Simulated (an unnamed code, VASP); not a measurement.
# Si54C53N (N_C): VASP beside the unnamed code, part 2 of 2

Wanted: the spread between two codes on one cell, functional and k mesh. Of the first pair: The structure shown is the start of the unnamed-code relaxation below; VASP solves that cell, so the two are compared at the walk's first step.

VASP 6.6.1 and the unnamed code.

So far. Step 3 (VASP: single point, r2SCAN, start cell, pair 1): The run ends at a pressure of 1.42 GPa, with forces up to 2.5 eV/Å.

## Step 6: VASP: single point, r2SCAN, relaxed atoms in a fixed cell, pair 2

Level of this step: r2SCAN, spin-polarised from a ferromagnetic start; plane waves and PAW (Si, C, N) (VASP).

The same cell, functional and mesh now go to VASP, with its own data sets.

Contents of INCAR:

```
SYSTEM = Si54C53N
PREC = Accurate
ENCUT = 580
EDIFF = 1E-06
NELM = 200
ISMEAR = 0
SIGMA = 0.01
LREAL = Auto
ALGO = Normal
METAGGA = R2SCAN
LASPH = .TRUE.
NELECT = 434
NBANDS = 296
ISPIN = 2
MAGMOM = 0 0 0.01 0 0 0 0 0 0.01 0 0.01 0 0 0 0.01 0 0 0 0 0 0.01 0 0 0 0 0 0.01 0 0.01 0 0 0 0.01 0 0 0 0 0 0.01 0 0.01 0 0 0 0.01 0 0.01 0 0 0 0.01 0 0.01 0 0 0 0 0 0.01 0 0 0 0 0 0 0 0.01 0 0 0 0 0 0 0 0 0 0.01 0 0 0 0 0 0 0.01 0 0 0 0 0 0 0 0 0 0 0 0 -0 0 0 0.01 0 0 0 0 0 0.01 0 0.02
LORBIT = 11
LWAVE = .FALSE.
LCHARG = .FALSE.
ISIF = 2
ISYM = 0
NUPDOWN = 2
GGA_COMPAT = .FALSE.
LMIXTAU = .TRUE.
NCORE = 2
```

Contents of POSCAR:

```
Si54C53N
1.0
    9.2359949358      0.0000000000      0.0000000000
   -4.6179974679      7.9986062436      0.0000000000
    0.0000000000      0.0000000000     15.1078644000
Si C N
54 53 1
Direct
    0.1126388526      0.2210863979      0.8328207833
    0.2210260436      0.1121725327      0.3327809431
    0.2224519063      0.1107806853      0.6668262071
[... 1 atom line left out ...]
    0.9990493832      0.0011726487      0.4996387783
[... 2 atom lines left out ...]
    0.2210011529      0.4464892523      0.3328984133
    0.2225226108      0.4441746174      0.6668190558
[... 1 atom line left out ...]
    0.9989902139      0.3334209649      0.4997097387
[... 5 atom lines left out ...]
    0.0002461299      0.6677670566      0.4997878366
[... 1 atom line left out ...]
    0.4463287930      0.2216936433      0.8325609109
    0.5539149306      0.1124963715      0.3328853840
    0.5565054762      0.1108376521      0.6667600957
[... 1 atom line left out ...]
    0.3325896250      0.0001150638      0.4997815949
[... 1 atom line left out ...]
    0.4464893437      0.5541597880      0.8324624851
    0.5543996962      0.4459870909      0.3322071067
    0.5566911653      0.4441724222      0.6683828655
[... 1 atom line left out ...]
    0.3295225251      0.3327710798      0.4992731270
[... 2 atom lines left out ...]
    0.5540415892      0.7795455395      0.3328800173
    0.5566704874      0.7783430861      0.6668232992
[... 1 atom line left out ...]
    0.3326000832      0.6675573740      0.4998394968
[... 5 atom lines left out ...]
    0.6667833601      0.0012025724      0.4997151219
[... 1 atom line left out ...]
    0.7789892587      0.5543315780      0.8325429752
    0.8879702308      0.4465574483      0.3328947413
    0.8901050624      0.4444107227      0.6667509457
[... 1 atom line left out ...]
    0.6677612544      0.3326980929      0.4997350982
[... 2 atom lines left out ...]
    0.8882678947      0.7794141825      0.3327790618
    0.8900838160      0.7784100350      0.6668173522
[... 1 atom line left out ...]
    0.6675164023      0.6707292962      0.4992369366
[... 3 atom lines left out ...]
    0.1122016558      0.2220197772      0.7081310783
[... 1 atom line left out ...]
    0.2234156755      0.1124935716      0.5417542623
[... 5 atom lines left out ...]
    0.2233006965      0.4450931944      0.5418846997
[... 2 atom lines left out ...]
    0.9986533344      0.6687742837      0.3746912407
[... 5 atom lines left out ...]
    0.3316835684      0.0018023540      0.3746898913
    0.4456378387      0.2225505920      0.7070261051
[... 1 atom line left out ...]
    0.5548720811      0.1125119225      0.5417329479
[... 2 atom lines left out ...]
    0.3329211944      0.3359217273      0.3752773419
    0.4460587643      0.5549661134      0.7068430983
[... 3 atom lines left out ...]
    0.3318000291      0.6687490067      0.3746745802
[... 2 atom lines left out ...]
    0.5549770870      0.7767132411      0.5418761534
[... 3 atom lines left out ...]
    0.7788396280      0.2221638766      0.7080503261
[... 4 atom lines left out ...]
    0.6643420154      0.3360959816      0.3755811374
    0.7784675623      0.5553486289      0.7070136503
[... 1 atom line left out ...]
    0.8877985939      0.4454245090      0.5417521743
[... 2 atom lines left out ...]
    0.6645167224      0.6675100173      0.3752645124
    0.7789364070      0.8887646759      0.7081306269
[... 1 atom line left out ...]
    0.8876542595      0.7767283351      0.5417738518
[... 1 atom line left out ...]
    0.5551846918      0.4448077760      0.5415852382
```

Contents of KPOINTS:

```
Points of the shifted mesh
1
Reciprocal
 0.2500000000  0.2500000000  0.2500000000 1
```

The projector-augmented-wave data sets are Si, C and N (PBE family, release 64).

On the command line:

```
$ mpirun -np 8 vasp_std
```

Output:

```text
[banner, memory and clock lines left out]
running    8 mpi-ranks, on    1 nodes
[...]
[... a notice as in an earlier step ...]

 LDA part: xc-table for (None), standard interpolation
 POSCAR, INCAR and KPOINTS ok, starting setup
[...]
entering main loop
       N       E                     dE             d eps       ncg     rms          rms(c)
DAV:   1     0.123796732224E+04    0.12380E+04   -0.21868E+05  1184   0.150E+03
DAV:   2    -0.103364490967E+04   -0.22716E+04   -0.21422E+04  1448   0.257E+02
DAV:   3    -0.119493963997E+04   -0.16129E+03   -0.15966E+03  1464   0.636E+01
DAV:   4    -0.119849803167E+04   -0.35584E+01   -0.35436E+01  1456   0.103E+01
DAV:   5    -0.119859030358E+04   -0.92272E-01   -0.92117E-01  1440   0.158E+00BRMIX: very serious problems
 the old and the new charge density differ
 old charge density:   433.00000 new  434.00000
    0.672E+01
DAV:   6    -0.109533384668E+04    0.10326E+03   -0.29249E+02  1376   0.233E+01    0.375E+01
DAV:   7    -0.103678765532E+04    0.58546E+02   -0.20297E+01  1440   0.810E+00    0.150E+01
DAV:   8    -0.108999016042E+04   -0.53203E+02   -0.14467E+01  1248   0.777E+00    0.106E+01
DAV:   9    -0.106193128328E+04    0.28059E+02   -0.42211E+00  1280   0.440E+00    0.489E+00
[...]
DAV:  24    -0.103637606437E+04   -0.28012E-05   -0.42331E-06  1176   0.392E-03    0.709E-03
DAV:  25    -0.103637606189E+04    0.24830E-05   -0.16572E-06   808   0.303E-03    0.458E-03
DAV:  26    -0.103637606274E+04   -0.84862E-06   -0.61636E-07   688   0.153E-03
   1 F= -.10363761E+04 E0= -.10363761E+04  d E =-.199377E-20  mag=     1.9999
```

Hardware: 8 MPI ranks of Intel Xeon 6975P-C (Granite Rapids), shared host.

From OUTCAR (step 6):

```text
  FREE ENERGIE OF THE ION-ELECTRON SYSTEM (eV)
  ---------------------------------------------------
  free  energy   TOTEN  =     -1036.3760627385 eV

  energy  without entropy=    -1036.3760627385  energy(sigma->0) =    -1036.37606274

 magnetization (x)
# of ion       s       p       d       tot
------------------------------------------
    1        0.001   0.002   0.000   0.003
    2        0.001   0.002   0.000   0.003
    3        0.001   0.009   0.000   0.010
    4        0.001   0.004   0.000   0.005
    5        0.000   0.003   0.000   0.003
    6        0.000   0.001   0.000   0.001
    7        0.001   0.002   0.000   0.003
    8        0.001   0.002   0.000   0.003
    9        0.001   0.009   0.000   0.010
   10        0.001   0.005   0.000   0.006
   11        0.001   0.005   0.000   0.005
   12        0.000   0.001   0.000   0.001
   13        0.001   0.002   0.000   0.003
[...]
--------------------------------------------------
tot          0.180   0.253   0.000   0.433
```

The run ends at a pressure of 0.60 GPa, with forces up to 0.030 eV/Å.

## Step 7: Comparison

The two programs side by side:

```
                             quantity  unnamed  VASP  difference
total moment, fixed by the input (μB)    2.00  2.00        0.00
```

The largest component of a force difference here is 19 meV/Å. The cell carries a charge of -1 e against a uniform background, so its pressure also hangs on how the neutralising background is counted, and in a defect's cell a gap may be the spacing between its levels.

## Step 8: Results

```yaml
r_m_s_force_difference_single_point_r2scan_start_cell_pair_1: 0.50 % of the r.m.s. force
difference_in_total_moment_fixed_by_the_input_single_point_r2scan_relaxed_atoms_in_a_fixed_cell_pair_2: 1.0e-4 μB
```

**Reading.** The r.m.s. force difference is 0.50 % of the r.m.s. force (single point, r2SCAN, start cell, pair 1), within the 3 % picked in this series as the mark of a large difference. The single point, r2SCAN, start cell, pair 1 pair compares unlike magnetic states, so its differences don't measure the programs. The single point, r2SCAN, relaxed atoms in a fixed cell, pair 2 pair compares unlike magnetic states, so its differences don't measure the programs. How closely two codes agree says nothing of how well the functional describes the real material.

[Lines on the potential files, build, host, timing and source positions are cut from VASP's logs without a mark.]

[Logs are printed without paths, hosts, clocks, repeated set-up lines and the standing remarks that a program may print on its own settings, such as how far it seeks lower states.]

[Hosts, paths, dates, database ids (printed as entryN), source tags and the programs' standing remarks are cut or masked in the printed files.]

[VASP runs that did not converge can be left out without a line of their own.]
